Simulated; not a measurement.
# BaMn2As2 (I4/mmm): a series of runs

One crystal, BaMn2As2, is run at these levels: LDA; tasks: single point, equation of state.

Program: an electronic-structure code. These are calculated values, not measurements. Logs are shortened: lines on timing, memory, paths and dates and some standing lists are left out, and cuts for length are marked.

## 1. Starting point

It takes space group I4/mmm (No. 139, tetragonal). Conventional cell: a = 4.264 Å, b = 4.264 Å, c = 13.381 Å, α = 90.00°, β = 90.00°, γ = 90.00°. Ba (site symmetry 4/mmm) has 8 As at 3.54 Å and 8 Mn at 3.97 Å as nearest neighbours. As (site symmetry 4mm) has 4 Mn at 2.61 Å as nearest neighbours. Around Mn (site symmetry -4m2) lie 4 As at 2.61 Å.

The cell is a database's computed one.

## 2. Single point, LDA, collinear spin, ferromagnetic start, 22.87 Å³/atom (volume scaled by 0.94)

Input file input.yaml:

```yaml
crystal:
  lattice:
    - [-2.0883206095, 2.0883206095, 6.5539066803]
    - [2.0883206095, -2.0883206095, 6.5539066803]
    - [2.0883206095, 2.0883206095, -6.5539066803]
  atoms:
    - { symbol: Ba, position: [0.0, 0.0, 0.0] }
    - { symbol: As, position: [0.36192328, 0.36192328, 0.0] }
    - { symbol: As, position: [0.63807672, 0.63807672, 0.0] }
    - { symbol: Mn, position: [0.25, 0.75, 0.5], spin: 4.0 }
    - { symbol: Mn, position: [0.75, 0.25, 0.5], spin: 4.0 }
hamiltonian:
  xc: lda
  pseudopotentials: { kind: paw }
magnetization:
  spin_polarized: true
kpoints:
  mp_grid: { grid: [9, 9, 9] }
scf:
  occupations: { method: fermi_dirac, width: 0.05 }
output:
  forces: true
  stress: true
  eigenvalues: true
  write_density: true
  write_potential: true
  elf: true
  volumetric_format: npy
```

Potentials or basis: built-in PAW.

Run with:

```sh
$ dft run input.yaml --threads 2 --pin off --max-ram 5632MiB --backend cpu --events-out ev --progress --plain --runs-dir out
```

Log:

```text
Warning: RAYON_NUM_THREADS=2 ignored (pool sized by the plan → 2); use --threads N
basis.fft_grid_basis auto: the FFT boxes are laid along the combinations [[1, -1, 0], [0, 1, 0], [1, 0, 1]] of the cell's own vectors, 5.907, 7.189 and 4.177 Å long. The dense box has 40×50×30 points. Along the cell's own vectors, as sized, it would have 50×50×50, 2.08 times as many. Of the 16 symmetry operations that the crystal satisfies within crystal.symmetry.tolerance (time reversal apart; of a slab, those that keep its plane) the dense box along the cell's own vectors carries 16, and the one as laid loses 14 of those. basis.fft_grid_basis: typed keeps the cell's own vectors: state it where this run's energies or levels are differenced outside the engine with another run's, or held beside a run that keeps those vectors. Those combinations have planes normal to reciprocal vector 3, as the cell's own vectors have. Each planar average written beside output.write_density, output.write_potential has a row for each plane of the box: 30. The volumetric files lie along those combinations, not along the cell's own vectors: a cube or XSF file states them, and fields.json those of NumPy files.
Engine: dft, x86_64-unknown-linux-gnu
Pseudopotentials: kind: paw
Pseudopotential: Ba, paw, valence charge 10, recommended cutoff 420 eV (normal), Ba.paw
Pseudopotential: As, paw, valence charge 15, recommended cutoff 420 eV (normal), As.paw
Pseudopotential: Mn, paw, valence charge 15, recommended cutoff 420 eV (normal), Mn.paw
Functional definition: SPW92
  exchange = slater_x
  correlation = pw_c
Crystal: 5 atoms, lattice volume = 114.329 Å³
Basis set: ecut = 420 eV, 2201 PW (Γ), FFT grids on a1−a2, a2, a1+a3
Bands: 47, of which v1, the nominal top of the filled ones, is band 35 counted from 1 (34 counted from 0)
Symmetry: 16 space group operations
Space group: I4/mmm (ITA 139), of the structure as read, at distance tolerance 4.9e-5 Å
Magnetic group: BNS 139.531 (UNI 1191), of the structure as read, at distance tolerance 4.9e-5 Å
k-points: 75 of 729
Non-local potential: Ba, projectors of the file, l = 0: 3, l = 1: 2, l = 2: 2, l = 3: 2
Non-local potential: As, projectors of the file, l = 0: 2, l = 1: 2, l = 2: 3, l = 3: 1
Non-local potential: Mn, projectors of the file, l = 0: 3, l = 1: 2, l = 2: 3, l = 3: 1
PAW form: soft (Blöchl's): semilocal exchange-correlation on the pseudo side does not see the compensation charge
PAW frozen core: Ba, regenerated for the run's functional, and the local potential with it (the file was generated under x = pbe(κ = 0.804, μ = 0.2195149727645171), c = pbe(β = 0.06672455060314922))
PAW frozen core: As, regenerated for the run's functional, and the local potential with it (the file was generated under x = pbe(κ = 0.804, μ = 0.2195149727645171), c = pbe(β = 0.06672455060314922))
PAW frozen core: Mn, regenerated for the run's functional, and the local potential with it (the file was generated under x = pbe(κ = 0.804, μ = 0.2195149727645171), c = pbe(β = 0.06672455060314922))
PAW one-centre angular grid: Ba, 194 points (default); XC on 64 Gauss nodes
PAW one-centre angular grid: As, 590 points (default); XC on 64 Gauss nodes
PAW one-centre angular grid: Mn, 590 points (default); XC on 64 Gauss nodes
Initial density: superposition of atomic densities (chi_scale 0.1, normalization cell, long waves kept (reshape's long-wave potential 0.02 eV rms))
Starting moments: Σ|m| = 8 μB on 2 of 5 sites
Initial wavefunctions: pseudopotential atomic-orbital guess
Functional: x = slater, c = lda
SCF iter   1: F=—  HF=-23010.691538 eV  |F-HF|=—  |Δ(HF+E_count)|=         —  Δρ=2.70e-2 (↑1.96e-2 ↓2.70e-2)  dr2=3.14e0  dr2_m=1.88e-1  M=6.967 μB ∫|m|=7.394 μB  β_m=0.30  ethr=3.10e-3  ⟨swp⟩=10.0  Hψ=32750  notcnv=0  defer=37
Mixer restart at iter 1: flushing history
preconditioner: auto → Kerker (q_TF=auto, 2.514 Å⁻¹)  [metal: Δε(μ)=0.006 eV  Ē_g=8.266 eV  σ=0.050 eV  W_gap=0.03  n_scr=32 (ndim 8)  ℏωp=19.6 eV  f_vac=0.000  D(μ)=5.85/eV (n_scr^D=54)]
spin=Collinear: Kerker preconditioning applied to the charge; magnetization (m = ρ↑ − ρ↓) channel mixes plain (no charge-response kernel on spin).
SCF iter   2: F=—  HF=-23010.867255 eV  |F-HF|=—  |Δ(HF+E_count)|=   1.76e-1  Δρ=2.28e-2 (↑1.60e-2 ↓2.28e-2)  dr2=1.72e0  dr2_m=1.97e-1  M=6.784 μB ∫|m|=7.235 μB  β_m=0.63  ethr=3.10e-3  ⟨swp⟩=2.5  Hψ=9517  notcnv=0  defer=474
[... 10 lines left out ...]
SCF iter  12: F=—  HF=-23011.120700 eV  |F-HF|=—  |Δ(HF+E_count)|=   7.42e-8  Δρ=5.87e-6 (↑2.58e-6 ↓5.87e-6)  dr2=1.07e-7  dr2_m=5.38e-9  M=6.402 μB ∫|m|=6.878 μB  β_m=0.99  ethr=7.35e-10  ⟨swp⟩=2.0  Hψ=11588  notcnv=0  defer=392
SCF iter  13: F=—  HF=-23011.120700 eV  |F-HF|=—  |Δ(HF+E_count)|=   1.51e-8  Δρ=2.27e-6 (↑2.27e-6 ↓1.93e-6)  dr2=4.44e-9  dr2_m=4.09e-9  M=6.402 μB ∫|m|=6.878 μB  β_m=0.99  ethr=1.53e-10  ⟨swp⟩=2.0  Hψ=9909  notcnv=0  defer=392
SCF iter  14: F=-23011.120700 eV  HF=-23011.120700 eV  |F-HF|=3.43e-9  |Δ(HF+E_count)|=  2.44e-10  Δρ=8.28e-7 (↑4.78e-7 ↓8.28e-7)  dr2=3.67e-9  dr2_m=4.64e-11  M=6.403 μB ∫|m|=6.878 μB  ethr=6.35e-12  ⟨swp⟩=15.4  Hψ=48014  notcnv=0
SCF 1 converged in 14 iterations: F = -23011.120700 eV  dr2 = 3.67e-9
WARN: an SCF from antiferromagnetic starting moments (0.00, 0.00, 0.00, -4.00, 4.00 Bohr magnetons, atom by atom) was not made, by what the run has read of turns of its moments that order reads lower: the deck asks for what bars it, or types moments that do (magnetization.spin_polarized, in the input reference, names some of the keys), or the run goes by scf.lower_state_search: light, the default, which as a rule tries one only behind a close that has lost an order of both signs, or on which an open d or half-filled 4f shell of a PAW file has lost a moment that was set nearer to Hund's than to what is left; or, under a Hubbard U, one that names an f shell that the input leaves bare beside given moments, or a larger moment for a shell of low spin that is given one. standard, with a start from the atoms, tries one behind each close (in a relaxation, ahead of its steps or at their end). To set out from that order, type those moments (crystal.atoms[].spin; where shells were raised to Hund's moment, beside crystal.symmetry.detect: false) under scf.lower_state_search: light. The bands of the close that named these starting moments, or of the one ahead of a search that led to it (under cold or Methfessel-Paxton smearing those of the Gaussian ahead of it) read a cost of -635.98 meV for the turn to them, carried on from a small turn (-635.98 by the pairs of d shells alone)
SCF converged after 14 iterations
Magnetization: 6.4025 μB (38.2013 up, 31.7987 down)
Absolute magnetization: 6.8788 μB (∫|ρ↑−ρ↓|, with the PAW one-centre terms)
Spin contamination: 0.2362 ħ² per cell (⟨S²⟩ above its minimum at these occupations)
Per-site moments (μB) at R_I (Å): [(0.016697277481230288, 1.428813637814831), (-0.0759401261401511, 1.0527542914103387), (-0.07594012614015089, 1.0527542914103383), (3.056628064760807, 1.0527542914103383), (3.0566280647608077, 1.0527542914103383)]
Free energy (F): -23011.120700 eV
Harris-Foulkes:  -23011.120700 eV  (|F-HF|=3.43e-9)
Internal energy: -23011.074567 eV  (E = F + TS)
E sigma→0 (E₀):  -23011.097634 eV
Entropy (-TS):   -0.046133 eV (-9.227 meV/atom)
Fermi energy:    10.708621 eV
--- Per-component energies (eV) ---
  E_band       = -1071.920318
  E_kinetic    = 981.443075
  E_local      = -9879.018551  (includes V_loc(G=0)·N_el)
  E_nonlocal   = -768.081078
  E_hartree    = 4685.138466
  E_xc         = -547.532799
  E_vxc        = -581.663972  (∫ρ·V_xc dr)
  E_paw        = -11057.675829  (= ΣΔE_a)
  E_vpaw       = -194.872104  (= ΣTr[D̂ρ^β])
  E_aug_tail   = -0.000006  (compensation charges beyond the density's cutoff)
  E_ewald      = -6430.548727
  E_core_change = 5.200882  (= ΣΔE_core)
  E_smearing   = -0.046133  (= −TS)
  E_closure    = 0.000000  (closes the sum)
  Σ components = -23011.120700   (vs F -23011.120700, Δ=0.00e0)
--- Forces (eV/Å), atoms counted from 1 ---
  atom   1  Ba     0.00000000     0.00000000     0.00000000
  atom   2  As     0.00000000     0.00000000    -1.23675524
  atom   3  As     0.00000000    -0.00000000     1.23675524
  atom   4  Mn     0.00000000     0.00000000     0.00000000
  atom   5  Mn     0.00000000     0.00000000     0.00000000
  max |Σ_I F_I| component: 2.22e-16 eV/Å
--- Stress (GPa, compression-positive) ---
      -10.041731       0.000000      -0.000000
        0.000000     -10.041731       0.000000
        0.000000       0.000000      -8.893803
  P = ⅓ Tr σ = -9.6591 GPa (-96.591 kbar)
--- Band table (eV; the first three rows and the last of 150) ---
[... 4 lines left out ...]
```

It took 46 s on 2 threads of Intel Xeon Platinum 8259CL at 2.50GHz (Skylake/Cascade Lake), shared host; peak memory 0.89 GiB.

What came out:

```yaml
Free_energy: -23011.1207 eV
Pressure: -9.7 GPa
Largest_force: 1.237 eV/Å
Band_gap_on_the_k_mesh: none (metal or under the smearing width)
Net_moment: 6.40 μB per cell
Absolute_moment: 6.88 μB per cell
Site_moments: Ba +0.02; As -0.08; Mn +3.06 μB
```

Caveat: the magnetic or orbital state may not be the lowest; only a ferromagnetic start was run, and an antiferromagnetic order may lie lower in energy; the PAW data sets come from PBE, with cores solved anew for the run's functional, which leaves a small shift of forces and pressure; forces of over 1 eV/Å show positions far from the minimum, so gaps and moduli don't describe the material at rest.

## 3. Single point, LDA, collinear spin, ferromagnetic start, 23.35 Å³/atom (volume scaled by 0.96)

Edit input.yaml of step 2 so:

```diff
@@ -2,5 +2,5 @@
   lattice:
-    - [-2.0883206095, 2.0883206095, 6.5539066803]
-    - [2.0883206095, -2.0883206095, 6.5539066803]
-    - [2.0883206095, 2.0883206095, -6.5539066803]
+    - [-2.1030275772, 2.1030275772, 6.6000624734]
+    - [2.1030275772, -2.1030275772, 6.6000624734]
+    - [2.1030275772, 2.1030275772, -6.6000624734]
   atoms:
```

Potentials or basis: built-in PAW.

Run with:

```sh
$ dft run input.yaml --threads 2 --pin off --max-ram 5632MiB --backend cpu --events-out ev --progress --plain --runs-dir out
```

Run time: 50 s. Hardware: 2 threads of Intel Xeon Platinum 8259CL at 2.50GHz (Skylake/Cascade Lake), shared host; peak memory 0.9 GiB.

The run converged. Its results:

```yaml
Free_energy: -23010.9742 eV
Pressure: -9.7 GPa
Largest_force: 1.180 eV/Å
Band_gap_on_the_k_mesh: none (metal or under the smearing width)
Net_moment: 6.80 μB per cell
Absolute_moment: 7.23 μB per cell
Site_moments: Ba +0.03; As -0.07; Mn +3.21 μB
```

Caveat: the magnetic or orbital state may not be the lowest; only a ferromagnetic start was run, and an antiferromagnetic order may lie lower in energy; the PAW data sets come from PBE, with cores solved anew for the run's functional, which leaves a small shift of forces and pressure; forces of over 1 eV/Å show positions far from the minimum, so gaps and moduli don't describe the material at rest.

## 4. Single point, LDA, collinear spin, ferromagnetic start, 23.84 Å³/atom (volume scaled by 0.98)

Edit input.yaml of step 3 so:

```diff
@@ -2,5 +2,5 @@
   lattice:
-    - [-2.1030275772, 2.1030275772, 6.6000624734]
-    - [2.1030275772, -2.1030275772, 6.6000624734]
-    - [2.1030275772, 2.1030275772, -6.6000624734]
+    - [-2.117531674, 2.117531674, 6.645581584]
+    - [2.117531674, -2.117531674, 6.645581584]
+    - [2.117531674, 2.117531674, -6.645581584]
   atoms:
@@ -24,5 +24 @@
   eigenvalues: true
-  write_density: true
-  write_potential: true
-  elf: true
-  volumetric_format: npy
```

Run with:

```sh
$ dft run input.yaml --threads 2 --pin off --max-ram 5632MiB --backend cpu --events-out ev --progress --plain --runs-dir out
```

Run time: 37 s. Hardware: 2 threads of Intel Xeon Platinum 8259CL at 2.50GHz (Skylake/Cascade Lake), shared host; peak memory 0.89 GiB.

Results (log left out):

| Property | Result |
| --- | --- |
| Free energy | -23010.8269 eV |
| Pressure | -9.8 GPa |
| Largest force | 1.142 eV/Å |
| Band gap on the k mesh | none (metal or under the smearing width) |
| Net moment | 7.12 μB per cell |
| Absolute moment | 7.51 μB per cell |
| Site moments | Ba +0.03; As -0.06; Mn +3.34 μB |

Caveat: the magnetic or orbital state may not be the lowest; only a ferromagnetic start was run, and an antiferromagnetic order may lie lower in energy; the PAW data sets come from PBE, with cores solved anew for the run's functional, which leaves a small shift of forces and pressure; forces of over 1 eV/Å show positions far from the minimum, so gaps and moduli don't describe the material at rest.

## 5. Single point, LDA, collinear spin, ferromagnetic start, 24.33 Å³/atom

Edit input.yaml of step 4 so:

```diff
@@ -2,5 +2,5 @@
   lattice:
-    - [-2.117531674, 2.117531674, 6.645581584]
-    - [2.117531674, -2.117531674, 6.645581584]
-    - [2.117531674, 2.117531674, -6.645581584]
+    - [-2.1318397545, 2.1318397545, 6.6904855244]
+    - [2.1318397545, -2.1318397545, 6.6904855244]
+    - [2.1318397545, 2.1318397545, -6.6904855244]
   atoms:
@@ -24 +24,5 @@
   eigenvalues: true
+  write_density: true
+  write_potential: true
+  elf: true
+  volumetric_format: npy
```

Run with:

```sh
$ dft run input.yaml --threads 2 --pin off --max-ram 5632MiB --backend cpu --events-out ev --progress --plain --runs-dir out
```

Wall time 40 s (2 threads of Intel Xeon Platinum 8259CL at 2.50GHz (Skylake/Cascade Lake), shared host); peak memory 0.92 GiB.

The run converged. Its results:

* Free energy: -23010.6771 eV
* Pressure: -10.0 GPa
* Largest force: 1.118 eV/Å
* Band gap on the k mesh: none (metal or under the smearing width)
* Net moment: 7.39 μB per cell
* Absolute moment: 7.74 μB per cell
* Site moments: Ba +0.04; As -0.06; Mn +3.44 μB

Caveat: the magnetic or orbital state may not be the lowest; only a ferromagnetic start was run, and an antiferromagnetic order may lie lower in energy; the PAW data sets come from PBE, with cores solved anew for the run's functional, which leaves a small shift of forces and pressure; forces of over 1 eV/Å show positions far from the minimum, so gaps and moduli don't describe the material at rest.

## 6. Single point, LDA, collinear spin, ferromagnetic start, 24.81 Å³/atom (volume scaled by 1.02)

Edit input.yaml of step 5 so:

```diff
@@ -2,5 +2,5 @@
   lattice:
-    - [-2.1318397545, 2.1318397545, 6.6904855244]
-    - [2.1318397545, -2.1318397545, 6.6904855244]
-    - [2.1318397545, 2.1318397545, -6.6904855244]
+    - [-2.14595831, 2.14595831, 6.7347946668]
+    - [2.14595831, -2.14595831, 6.7347946668]
+    - [2.14595831, 2.14595831, -6.7347946668]
   atoms:
```

Potentials or basis: built-in PAW.

Run with:

```sh
$ dft run input.yaml --threads 2 --pin off --max-ram 5632MiB --backend cpu --events-out ev --progress --plain --runs-dir out
```

Wall time 43 s (2 threads of Intel Xeon Platinum 8259CL at 2.50GHz (Skylake/Cascade Lake), shared host); peak memory 0.93 GiB.

It converged, with:

```yaml
Free_energy: -23010.5244 eV
Pressure: -10.2 GPa
Largest_force: 1.100 eV/Å
Band_gap_on_the_k_mesh: none (metal or under the smearing width)
Net_moment: 7.62 μB per cell
Absolute_moment: 7.94 μB per cell
Site_moments: Ba +0.04; As -0.05; Mn +3.53 μB
```

Caveat: the magnetic or orbital state may not be the lowest; only a ferromagnetic start was run, and an antiferromagnetic order may lie lower in energy; the PAW data sets come from PBE, with cores solved anew for the run's functional, which leaves a small shift of forces and pressure; forces of over 1 eV/Å show positions far from the minimum, so gaps and moduli don't describe the material at rest.

## 7. Single point, LDA, collinear spin, ferromagnetic start, 25.30 Å³/atom (volume scaled by 1.04)

Edit input.yaml of step 6 so:

```diff
@@ -2,5 +2,5 @@
   lattice:
-    - [-2.14595831, 2.14595831, 6.7347946668]
-    - [2.14595831, -2.14595831, 6.7347946668]
-    - [2.14595831, 2.14595831, -6.7347946668]
+    - [-2.1598934947, 2.1598934947, 6.7785283252]
+    - [2.1598934947, -2.1598934947, 6.7785283252]
+    - [2.1598934947, 2.1598934947, -6.7785283252]
   atoms:
@@ -24,5 +24 @@
   eigenvalues: true
-  write_density: true
-  write_potential: true
-  elf: true
-  volumetric_format: npy
```

Run with:

```sh
$ dft run input.yaml --threads 2 --pin off --max-ram 5632MiB --backend cpu --events-out ev --progress --plain --runs-dir out
```

Run time: 36 s. Hardware: 2 threads of Intel Xeon Platinum 8259CL at 2.50GHz (Skylake/Cascade Lake), shared host; peak memory 0.91 GiB.

It converged, with:

* Free energy: -23010.3687 eV
* Pressure: -10.3 GPa
* Largest force: 1.084 eV/Å
* Band gap on the k mesh: none (metal or under the smearing width)
* Net moment: 7.82 μB per cell
* Absolute moment: 8.11 μB per cell
* Site moments: Ba +0.05; As -0.05; Mn +3.61 μB

Caveat: the magnetic or orbital state may not be the lowest; only a ferromagnetic start was run, and an antiferromagnetic order may lie lower in energy; the PAW data sets come from PBE, with cores solved anew for the run's functional, which leaves a small shift of forces and pressure; forces of over 1 eV/Å show positions far from the minimum, so gaps and moduli don't describe the material at rest.

## 8. Single point, LDA, collinear spin, ferromagnetic start, 25.78 Å³/atom (volume scaled by 1.06)

Edit input.yaml of step 7 so:

```diff
@@ -2,5 +2,5 @@
   lattice:
-    - [-2.1598934947, 2.1598934947, 6.7785283252]
-    - [2.1598934947, -2.1598934947, 6.7785283252]
-    - [2.1598934947, 2.1598934947, -6.7785283252]
+    - [-2.173651149, 2.173651149, 6.8217048289]
+    - [2.173651149, -2.173651149, 6.8217048289]
+    - [2.173651149, 2.173651149, -6.8217048289]
   atoms:
```

Run with:

```sh
$ dft run input.yaml --threads 2 --pin off --max-ram 5632MiB --backend cpu --events-out ev --progress --plain --runs-dir out
```

Wall time 37 s (2 threads of Intel Xeon Platinum 8259CL at 2.50GHz (Skylake/Cascade Lake), shared host); peak memory 0.92 GiB.

Results (log left out):

- Free energy: -23010.2104 eV
- Pressure: -10.5 GPa
- Largest force: 1.070 eV/Å
- Band gap on the k mesh: none (metal or under the smearing width)
- Net moment: 8.02 μB per cell
- Absolute moment: 8.28 μB per cell
- Site moments: Ba +0.05; As -0.04; Mn +3.68 μB

Caveat: the magnetic or orbital state may not be the lowest; only a ferromagnetic start was run, and an antiferromagnetic order may lie lower in energy; the PAW data sets come from PBE, with cores solved anew for the run's functional, which leaves a small shift of forces and pressure; forces of over 1 eV/Å show positions far from the minimum, so gaps and moduli don't describe the material at rest.

## 9. Equation of state, LDA, collinear spin, ferromagnetic start

Potentials or basis: built-in PAW.

This step only gathers the single runs of the series.

Results:

```yaml
Equilibrium_volume: outside the volumes run
```

Energy against volume, from the lowest point:
| volume (Å³/atom) | energy (meV/atom) |
| --- | --- |
| 22.866 | 0.00 |
| 23.352 | 29.29 |
| 23.839 | 58.76 |
| 24.325 | 88.71 |
| 24.812 | 119.26 |
| 25.298 | 150.40 |
| 25.785 | 182.07 |
